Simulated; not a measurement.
**CaSe: a single-point run**

Aim: a sound single-point run of CaSe. The structure is shown as the input types it.

Program: an electronic-structure code. Level of theory: DFT, LDA, all-electron PAW with datasets made for the crystal, scalar-relativistic. These are calculated values, not measurements.

1 further run of the same task is left out (it didn't finish).

### Step 1. Starting point

It takes space group Fm-3m (No. 225, cubic). Conventional cell: a = 5.860 Å, b = 5.860 Å, c = 5.860 Å, α = 90.00°, β = 90.00°, γ = 90.00°. Ca (site symmetry m-3m) is surrounded by 6 Se at 2.93 Å. Se (site symmetry m-3m) is surrounded by 6 Ca at 2.93 Å.

Coordinates:

```cif
data_structure
_symmetry_space_group_name_H-M 'Fm-3m'
_symmetry_Int_Tables_number 225
_cell_length_a 5.8602
_cell_length_b 5.8602
_cell_length_c 5.8602
_cell_angle_alpha 90.000
_cell_angle_beta 90.000
_cell_angle_gamma 90.000
_cell_volume 201.25
loop_
_atom_site_label
_atom_site_type_symbol
_atom_site_symmetry_multiplicity
_atom_site_Wyckoff_symbol
_atom_site_fract_x
_atom_site_fract_y
_atom_site_fract_z
_atom_site_occupancy
Ca1 Ca 4 a 0.00000 0.00000 0.00000 1
Se1 Se 4 b 0.50000 0.00000 0.00000 1
```

### Step 2. Running it

input.yaml

```yaml
crystal:
  lattice:
    - [0.0, 2.9300948315, 2.9300948315]
    - [2.9300948315, 0.0, 2.9300948315]
    - [2.9300948315, 2.9300948315, 0.0]
  atoms:
    - { symbol: Ca, position: [0.0, 0.0, 0.0] }
    - { symbol: Se, position: [0.5, 0.5, 0.5] }
kpoints:
  mp_grid: { grid: [9, 9, 9] }
scf:
  occupations: { method: fermi_dirac, width: 0.03 }
  convergence: { dr2_threshold: 1.0e-14 }
  max_iter: 60
hamiltonian:
  xc: lda
  pseudopotentials: { kind: all_electron, datasets: crystal }
output:
  forces: true
  stress: true
  eigenvalues: true
  efg: { contact_densities: true }
```

Command:

```console
$ dft run input.yaml --threads 1 --pin off --max-ram 2048MiB --backend cpu --events-out ev --progress --plain --runs-dir out
```

**Question.** How will this run end, and is anything wrong with its input?

The program finished normally, with warnings (crystal datasets made). Convergence says nothing about whether the input makes sense.

In the input, scf.convergence.dr2_threshold is 1.0e-14. The risk: threshold needlessly tight. Once met, so tight a threshold does no harm; it costs cycles.

To check: delete scf.convergence.dr2_threshold (the default then holds).

Cost: of two timed runs behind this (inputs of 2 atoms), the shorter took 7.2 s of wall time and the longer 10 s, on one thread of Arm Neoverse N1. The hosts were shared, and the program was a development build.
